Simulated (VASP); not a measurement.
Wanted: the native input for a VASP 6.6.1 run.

- Task: single point
- Functional: PBE
- Potentials or basis: VASP PAW PBE potentials, release 64 (Sn_d_GW, S_GW)
- Cutoff: 500 eV
- k mesh: 4 × 4 × 2
- Occupations: gaussian, width 0.02 eV
- Spin: no spin polarisation
- Further INCAR settings: ALGO = Normal; EDIFF = 1e-06

The structure of SnS2 (Berndtite-2T) lies in POSCAR:

```
SnS2
1.0
    3.6390000000      0.0000000000      0.0000000000
   -1.8195000000      3.1514664444      0.0000000000
    0.0000000000      0.0000000000      5.8680000000
Sn S
1 2
Direct
    0.0000000000      0.0000000000      0.0000000000
    0.6666666667      0.3333333333      0.7500000000
    0.3333333333      0.6666666667      0.2500000000
```

These files were run (other wordings do the same):

INCAR

```
ALGO = Normal
EDIFF = 1E-6
ENCUT = 500
GGA = PE
ISIF = 2
ISMEAR = 0
LASPH = T
LCHARG = F
LREAL = F
LWAVE = F
NELM = 60
PREC = Accurate
SIGMA = 0.02
```

KPOINTS

```
k-points
0
Gamma
  4 4 2
```

Potentials or basis: VASP PAW PBE potentials, release 64 (Sn_d_GW, S_GW).

The run is started by

```bash
$ cat potpaw_PBE.64/Sn_d_GW/POTCAR potpaw_PBE.64/S_GW/POTCAR > POTCAR
$ mpirun -np 1 vasp_std > vasp.out
```

It gave:

The pressure is 4.5 GPa and the largest force is 0.217 eV/Å. The band gap on the k mesh is 1.50 eV, indirect (least direct gap 1.96 eV).

Caveat: the k mesh is coarse (spacing up to 0.54 Å⁻¹), so the values aren't converged; spin-orbit coupling is left out, which moves the levels of the heavy elements; this functional lacks dispersion, which binds the layers, so the pressure and a relaxed spacing across them are unreliable.

It took 23 s on 1 thread of Intel(R) Xeon(R) Platinum 8259CL CPU @ 2.50GHz (Skylake/Cascade Lake) (shared host), peak memory 0.19 GiB.
